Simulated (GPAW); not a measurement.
# Ti3Pt (Pm-3n) in GPAW: further runs

Runs on Ti3Pt. Level: PBEsol. Tasks: relaxation of cell and atoms.

Everything below comes from runs of GPAW 26.7.0. Logs are shortened: lines on timing, memory, paths and dates and some standing lists are left out, and cuts for length are marked. The log counts tension as positive stress, the text compression.

## (1) Starting point

It takes space group Pm-3n (No. 223, cubic). Conventional cell: a = 5.030 Å, b = 5.030 Å, c = 5.030 Å, α = 90.00°, β = 90.00°, γ = 90.00°. Pt (site symmetry m-3) is surrounded by 12 Ti at 2.81 Å. Ti (site symmetry -4m2) has 2 Ti at 2.51 to 2.52 Å and 4 Pt at 2.81 Å as nearest neighbours.

## (2) Relaxation of cell and atoms, PBEsol, target pressure 20 GPa, at which the enthalpy is minimised

Contents of run.py:

```python
from ase import Atoms
from ase.filters import FrechetCellFilter
from ase.io import write
from ase.optimize import BFGS
from ase.units import GPa
from gpaw import GPAW, PW, setup_paths

setup_paths.insert(0, '.')

atoms = Atoms(['Pt', 'Pt', 'Ti', 'Ti', 'Ti', 'Ti', 'Ti', 'Ti'],
              cell=[[5.03, 0.0, 0.0],
                    [0.0, 5.03, 0.0],
                    [0.0, 0.0, 5.03]],
              scaled_positions=[[0.5, 0.5, 0.5],
                                [0.0, 0.0, 0.0],
                                [0.0, 0.5, 0.25],
                                [0.0, 0.5, 0.75],
                                [0.5, 0.25, 0.0],
                                [0.75, 0.0, 0.5],
                                [0.5, 0.75, 0.0],
                                [0.25, 0.0, 0.5]],
              pbc=True)

calc = GPAW(mode=PW(600),
            xc='PBEsol',
            kpts={'size': (4, 4, 4), 'gamma': True},
            occupations={'name': 'fermi-dirac', 'width': 0.05},
            nbands=89,
            convergence={'density': 1e-05, 'forces': 0.0001},
            maxiter=150,
            txt='gpaw.txt')
atoms.calc = calc
opt = BFGS(FrechetCellFilter(atoms, scalar_pressure=20 * GPa), trajectory='relax.traj', logfile='-')
done = opt.run(fmax=0.02, steps=60)
calc.write('gs.gpw')
write('result.traj', atoms)
print('Converged:', done)
print('Cell:', atoms.cell.cellpar().round(4))
print('Volume:', round(atoms.get_volume(), 4))
print(atoms.get_scaled_positions().round(5))
```

Potentials or basis: PAW data sets generated in the run's folder for this functional, pw.

Command:

```console
gpaw-setup -f PBEsol Pt Ti
OMP_NUM_THREADS=1 python run.py
```

gpaw.txt:

```text
__  _  _
 | _ |_)|_||  |
 |__||  | ||/\| - 26.7.0

Input parameters:
  mode=PW(ecut=600.0),
  convergence={'density': 1e-05, 'forces': 0.0001},
  kpts=MonkhorstPack(size=(4, 4, 4), gamma=True),
  maxiter=150,
  nbands=89,
  occupations=Occupations(name='fermi-dirac', width=0.05),
  xc=XC(name='PBEsol')

Diagonalizing LCAO Hamiltonian
Converting LCAO to pw mode
    .-----------.
   /|           |
  / |           |
 * Ti           |
 |  |           |
 |  |    Pt     |
 | TTi----Ti----.
 | /     Ti    /
 |/     Ti    /
 Pt----------*

Atoms  # Å, Bohr magnetons
|   | symbol |        x |        y |        z |    initial magnetic moments |
|---|--------|----------|----------|----------|-----------------------------|
| 0 |     Pt | 2.515000 | 2.515000 | 2.515000 | ( 0.0000,  0.0000,  0.0000) |
| 1 |     Pt | 0.000000 | 0.000000 | 0.000000 | ( 0.0000,  0.0000,  0.0000) |
| 2 |     Ti | 0.000000 | 2.515000 | 1.257500 | ( 0.0000,  0.0000,  0.0000) |
| 3 |     Ti | 0.000000 | 2.515000 | 3.772500 | ( 0.0000,  0.0000,  0.0000) |
| 4 |     Ti | 2.515000 | 1.257500 | 0.000000 | ( 0.0000,  0.0000,  0.0000) |
| 5 |     Ti | 3.772500 | 0.000000 | 2.515000 | ( 0.0000,  0.0000,  0.0000) |
| 6 |     Ti | 2.515000 | 3.772500 | 0.000000 | ( 0.0000,  0.0000,  0.0000) |
| 7 |     Ti | 1.257500 | 0.000000 | 2.515000 | ( 0.0000,  0.0000,  0.0000) |

Unit cell  # Å
| periodic |        x |        y |        z |  lengths |    angles |
|----------|----------|----------|----------|----------|-----------|
|      yes | 5.030000 | 0.000000 | 0.000000 | 5.030000 | 90.000000 |
|      yes | 0.000000 | 5.030000 | 0.000000 | 5.030000 | 90.000000 |
|      yes | 0.000000 | 0.000000 | 5.030000 | 5.030000 | 90.000000 |

Number of symmetries: 24
Symmetry operations  # r_c * U_cc + t_c -> r_c
|    | kind |            matrix            |
|----|------|------------------------------|
|  0 |  E   |  1, 0, 0,  0, 1, 0,  0, 0, 1 |
|  1 |  σ   |  1, 0, 0,  0, 1, 0,  0, 0,-1 |
|  2 |  σ   |  1, 0, 0,  0,-1, 0,  0, 0, 1 |
|  3 |  C2  |  1, 0, 0,  0,-1, 0,  0, 0,-1 |
|  4 |  C3  |  0, 1, 0,  0, 0, 1,  1, 0, 0 |
|  5 |  S6  |  0, 1, 0,  0, 0, 1, -1, 0, 0 |
|  6 |  S6  |  0, 1, 0,  0, 0,-1,  1, 0, 0 |
|  7 |  C3  |  0, 1, 0,  0, 0,-1, -1, 0, 0 |
|  8 |  C3  |  0, 0, 1,  1, 0, 0,  0, 1, 0 |
[... 150 lines left out ...]
SCF iterations
|iter     | |      energy | eigst |  dens |force |
|---------|-|-------------|-------|-------|------|
|iter:   1| |  -70.338076 | +0.34 |       |      |
|iter:   2| |  -67.026012 | -1.61 | -1.05 |      |
|iter:   3| |  -63.622396 | -1.33 | -1.14 |      |
[... 655 lines left out ...]
|    | kind |            matrix            |
|----|------|------------------------------|
|  0 |  E   |  1, 0, 0,  0, 1, 0,  0, 0, 1 |
|  1 |  σ   |  1, 0, 0,  0, 1, 0,  0, 0,-1 |
|  2 |  σ   |  1, 0, 0,  0,-1, 0,  0, 0, 1 |
|  3 |  C2  |  1, 0, 0,  0,-1, 0,  0, 0,-1 |
|  4 |  C3  |  0, 1, 0,  0, 0, 1,  1, 0, 0 |
|  5 |  S6  |  0, 1, 0,  0, 0, 1, -1, 0, 0 |
|  6 |  S6  |  0, 1, 0,  0, 0,-1,  1, 0, 0 |
|  7 |  C3  |  0, 1, 0,  0, 0,-1, -1, 0, 0 |
|  8 |  C3  |  0, 0, 1,  1, 0, 0,  0, 1, 0 |
[... 150 lines left out ...]
SCF iterations
|iter     | |      energy | eigst |  dens |force |
|---------|-|-------------|-------|-------|------|
|iter:   1| |  -62.583328 | -0.42 |       |      |
|iter:   2| |  -62.467080 | -1.96 | -1.60 |      |
|iter:   3| |  -62.156899 | -2.11 | -1.67 |      |
|iter:   4| |  -62.144470 | -2.82 | -2.20 |      |
|iter:   5| |  -62.151163c| -3.64 | -2.72 |      |
|iter:   6| |  -62.151899c| -4.22 | -3.34 |      |
|iter:   7| |  -62.151840c| -5.16 | -3.63 |      |
|iter:   8| |  -62.151843c| -5.42 | -3.88 |      |
|iter:   9| |  -62.151847c| -6.40 | -4.16 |      |
|iter:  10| |  -62.151849c| -6.54 | -4.68 |      |
|iter:  11| |  -62.151850c| -7.50c| -5.22c|      |
|iter:  12| |  -62.151849c| -7.78c| -5.79c|-3.97 |
|iter:  13| |  -62.151849c| -7.93c| -6.21c|-4.18c|

Converged in 13 steps
Energy contributions relative to reference atoms: (reference = -1139657.667889)

Energy contributions:
  Kinetic:          63.453859
  Coulomb:         -55.610318
  Zero:             -0.774212
  External:          0.000000
  Xc:              -69.186231
  Entropy:          -0.069893
  Spinorbit:         0.000000
  ----------------------------
  Free energy:     -62.186796
  Extrapolated:    -62.151849
[... 58 lines left out ...]
       Pt     Ti

Atoms  # Å, Bohr magnetons
|   | symbol |        x |        y |         z |    initial magnetic moments |
|---|--------|----------|----------|-----------|-----------------------------|
| 0 |     Pt | 2.412911 | 2.412911 |  2.412911 | ( 0.0000,  0.0000,  0.0000) |
| 1 |     Pt | 0.000000 | 0.000000 | -0.000000 | ( 0.0000,  0.0000,  0.0000) |
| 2 |     Ti | 0.000000 | 2.412911 |  1.206457 | ( 0.0000,  0.0000,  0.0000) |
| 3 |     Ti | 0.000000 | 2.412911 |  3.619366 | ( 0.0000,  0.0000,  0.0000) |
| 4 |     Ti | 2.412911 | 1.206457 |  0.000000 | ( 0.0000,  0.0000,  0.0000) |
| 5 |     Ti | 3.619366 | 0.000000 |  2.412911 | ( 0.0000,  0.0000,  0.0000) |
| 6 |     Ti | 2.412911 | 3.619366 |  0.000000 | ( 0.0000,  0.0000,  0.0000) |
| 7 |     Ti | 1.206457 | 0.000000 |  2.412911 | ( 0.0000,  0.0000,  0.0000) |

Unit cell  # Å
| periodic |        x |        y |         z |  lengths |    angles |
|----------|----------|----------|-----------|----------|-----------|
|      yes | 4.825823 | 0.000000 | -0.000000 | 4.825823 | 90.000000 |
|      yes | 0.000000 | 4.825823 |  0.000000 | 4.825823 | 90.000000 |
|      yes | 0.000000 | 0.000000 |  4.825823 | 4.825823 | 90.000000 |

Number of symmetries: 24
Symmetry operations  # r_c * U_cc + t_c -> r_c
|    | kind |            matrix            |
|----|------|------------------------------|
|  0 |  E   |  1, 0, 0,  0, 1, 0,  0, 0, 1 |
|  1 |  σ   |  1, 0, 0,  0, 1, 0,  0, 0,-1 |
|  2 |  σ   |  1, 0, 0,  0,-1, 0,  0, 0, 1 |
|  3 |  C2  |  1, 0, 0,  0,-1, 0,  0, 0,-1 |
|  4 |  C3  |  0, 1, 0,  0, 0, 1,  1, 0, 0 |
|  5 |  S6  |  0, 1, 0,  0, 0, 1, -1, 0, 0 |
|  6 |  S6  |  0, 1, 0,  0, 0,-1,  1, 0, 0 |
|  7 |  C3  |  0, 1, 0,  0, 0,-1, -1, 0, 0 |
|  8 |  C3  |  0, 0, 1,  1, 0, 0,  0, 1, 0 |
[... 150 lines left out ...]
SCF iterations
|iter     | |      energy | eigst |  dens |force |
|---------|-|-------------|-------|-------|------|
|iter:   1| |  -62.215350 | -2.09 |       |      |
|iter:   2| |  -62.214385 | -3.62 | -2.60 |      |
|iter:   3| |  -62.211651c| -4.05 | -2.67 |      |
|iter:   4| |  -62.211702c| -4.93 | -3.26 |      |
|iter:   5| |  -62.211765c| -5.93 | -3.69 |      |
|iter:   6| |  -62.211791c| -5.76 | -3.91 |      |
|iter:   7| |  -62.211795c| -6.95 | -4.72 |      |
|iter:   8| |  -62.211795c| -7.66c| -4.98 |      |
|iter:   9| |  -62.211794c| -7.60c| -5.10c|      |
|iter:  10| |  -62.211794c| -7.89c| -5.72c|-4.62c|

Converged in 10 steps
Energy contributions relative to reference atoms: (reference = -1139657.667889)
[... 50 lines left out ...]
Forces  # eV/Ang
|        x |        y |        z |
|----------|----------|----------|
|  0.00000 |  0.00000 | -0.00000 |  # Pt   0
|  0.00000 |  0.00000 |  0.00000 |  # Pt   1
|  0.00000 |  0.00000 | -0.00006 |  # Ti   2
|  0.00000 | -0.00000 |  0.00006 |  # Ti   3
|  0.00000 | -0.00006 | -0.00000 |  # Ti   4
|  0.00006 |  0.00000 |  0.00000 |  # Ti   5
|  0.00000 |  0.00006 |  0.00000 |  # Ti   6
| -0.00006 |  0.00000 |  0.00000 |  # Ti   7

# Writing to gs.gpw (mode='')
```

It took 9 min on 1 thread of Arm Neoverse V1, shared host; peak memory 0.42 GiB.

Results:

| Property | Result |
| --- | --- |
| Free energy | -62.2469 eV |
| Relaxed volume | 14.05 Å³/atom |
| Relaxed cell | a = 4.826 Å, b = 4.826 Å, c = 4.826 Å, α = 90.00°, β = 90.00°, γ = 90.00° |
| Space group after relaxing (to 0.05 Å) | Pm-3n (No. 223) |
| Energy change on relaxing (the enthalpy is what falls) | +81.0 meV/atom |
| Ionic steps | 5 |
| Pressure after relaxing | 20.0 GPa |
| Band gap on the k mesh | none (metal or under the smearing width) |

The path:
| step | energy change (eV) | largest force (eV/Å) | pressure (GPa) | volume (Å³) |
| --- | --- | --- | --- | --- |
| 1 | 0.0000 | 0.0000 | -4.85 | 127.26 |
| 2 | -0.0315 | 0.0000 | -2.78 | 125.59 |
| 3 | 0.2278 | 0.0000 | 11.44 | 116.52 |
| 4 | 0.7080 | 0.0000 | 20.99 | 111.94 |
| 5 | 0.6481 | 0.0001 | 19.97 | 112.39 |

Final structure:
```
Pt Ti
1.0
     4.82582    0.00000    0.00000
     0.00000    4.82582    0.00000
     0.00000    0.00000    4.82582
Pt Ti
2 6
Direct
  0.50000 0.50000 0.50000
  0.00000 0.00000 0.00000
  0.00000 0.50000 0.25000
  0.00000 0.50000 0.75000
  0.50000 0.25000 0.00000
  0.75000 0.00000 0.50000
  0.50000 0.75000 0.00000
  0.25000 0.00000 0.50000
```

Caveat: the real-space grid changes only in steps as the cell moves.

## (3) Relaxation of cell and atoms, PBEsol, target pressure 30 GPa, at which the enthalpy is minimised

Edit run.py of step 2 so:

```diff
@@ -32,3 +32,3 @@
 atoms.calc = calc
-opt = BFGS(FrechetCellFilter(atoms, scalar_pressure=20 * GPa), trajectory='relax.traj', logfile='-')
+opt = BFGS(FrechetCellFilter(atoms, scalar_pressure=30 * GPa), trajectory='relax.traj', logfile='-')
 done = opt.run(fmax=0.02, steps=60)
```

Potentials or basis: PAW data sets generated in the run's folder for this functional, pw.

Command:

```console
gpaw-setup -f PBEsol Pt Ti
OMP_NUM_THREADS=1 python run.py
```

Run time: 9.1 min. Hardware: 1 thread of Arm Neoverse V1, shared host; peak memory 0.42 GiB.

The run converged. Its results:

```yaml
Free_energy: -61.6001 eV
Relaxed_volume: 13.54 Å³/atom
Relaxed_cell: a = 4.767 Å, b = 4.767 Å, c = 4.767 Å, α = 90.00°, β = 90.00°, γ = 90.00°
Space_group_after_relaxing_to_0.05_Å: Pm-3n (No. 223)
Energy_change_on_relaxing_the_enthalpy_is_what_falls: +161.6 meV/atom
Ionic_steps: 5
Pressure_after_relaxing: 29.9 GPa
Band_gap_on_the_k_mesh: none (metal or under the smearing width)
```

Step by step:
| step | energy change (eV) | largest force (eV/Å) | pressure (GPa) | volume (Å³) |
| --- | --- | --- | --- | --- |
| 1 | 0.0000 | 0.0000 | -4.85 | 127.26 |
| 2 | -0.0394 | 0.0000 | -1.91 | 124.93 |
| 3 | 0.2761 | 0.0000 | 12.62 | 115.90 |
| 4 | 1.4575 | 0.0001 | 32.13 | 107.52 |
| 5 | 1.2931 | 0.0000 | 29.88 | 108.35 |

Final structure:
```yaml
crystal:
  lattice:
    - [4.76735, 0.00000, 0.00000]
    - [0.00000, 4.76735, 0.00000]
    - [0.00000, 0.00000, 4.76735]
  atoms:
    - { symbol: Pt, position: [0.50000, 0.50000, 0.50000] }
    - { symbol: Pt, position: [0.00000, 0.00000, 0.00000] }
    - { symbol: Ti, position: [0.00000, 0.50000, 0.25000] }
    - { symbol: Ti, position: [0.00000, 0.50000, 0.75000] }
    - { symbol: Ti, position: [0.50000, 0.25000, 0.00000] }
    - { symbol: Ti, position: [0.75000, 0.00000, 0.50000] }
    - { symbol: Ti, position: [0.50000, 0.75000, 0.00000] }
    - { symbol: Ti, position: [0.25000, 0.00000, 0.50000] }
```

Levels at points of the mesh, in eV from the Fermi level:
```csv
k point,band 48,band 49,band 50,band 51,band 52,band 53,band 54,band 55,band 56,band 57
"(0.00, 0.00, 0.00)",-1.15,-1.05,-0.69,-0.69,-0.69,-0.63,-0.36,-0.36,1.29,1.29
"(0.50, 0.00, 0.00)",-1.17,-0.72,-0.72,0.27,0.27,0.37,0.37,0.91,0.91,1.16
"(0.50, 0.50, 0.00)",-0.42,-0.42,-0.33,-0.19,0.26,0.26,1.01,1.01,1.34,2.04
"(0.50, 0.50, 0.50)",-1.10,0.00,0.00,0.00,0.00,0.00,0.00,1.99,1.99,1.99
```

Caveat: the real-space grid changes only in steps as the cell moves. Spin-orbit coupling is left out, which matters for the levels of Pt.
